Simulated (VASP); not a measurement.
CaHI:

```xyz
6
Lattice="4.0710 0.0000 0.0000 0.0000 4.0710 0.0000 0.0000 0.0000 8.9410" Properties=species:S:1:pos:R:3 pbc="T T T"
I     2.0355    0.0000    2.9058
I     0.0000    2.0355    6.0352
Ca    2.0355    0.0000    7.5104
Ca    0.0000    2.0355    1.4306
H     2.0355    2.0355    0.0000
H     0.0000    0.0000    0.0000
```

Base run:

| Item | Value |
| --- | --- |
| Program | VASP 6.6.1 |
| Functional | HSE06 |
| Potentials or basis | VASP PAW PBE potentials, release 64 (I, Ca_sv, H) |
| Cutoff | 520 eV |
| k mesh | 4 × 4 × 2 |
| Occupations | gaussian, width 0.02 eV |
| Spin | no spin polarisation |

Its results: band gap on the k mesh 4.36 eV, indirect (least direct gap 4.45 eV); pressure -1.3 GPa; largest force 0.917 eV/Å.

Problem. The run is repeated on the same cell with these changes: functional from HSE06 to HSE03. What comes out?

Solution. Band gap on the k mesh 4.12 eV, indirect (least direct gap 4.21 eV); pressure -1.2 GPa; largest force 0.919 eV/Å.

Caveats: the PAW data sets were made with another functional, which shifts forces and pressure a little; spin-orbit coupling is left out, which moves the levels of the heavy elements.

Wall times with 6 atoms in the input: HSE06 band structure, 22 min; HSE03 band structure, 25 min. They ran on 4 MPI ranks of Intel Xeon 6975P-C (Granite Rapids). Launch command: `mpirun -np 4 vasp_std > vasp.out`. Each time covers all that its run computed. The hosts were shared with other jobs, which can slow a run.
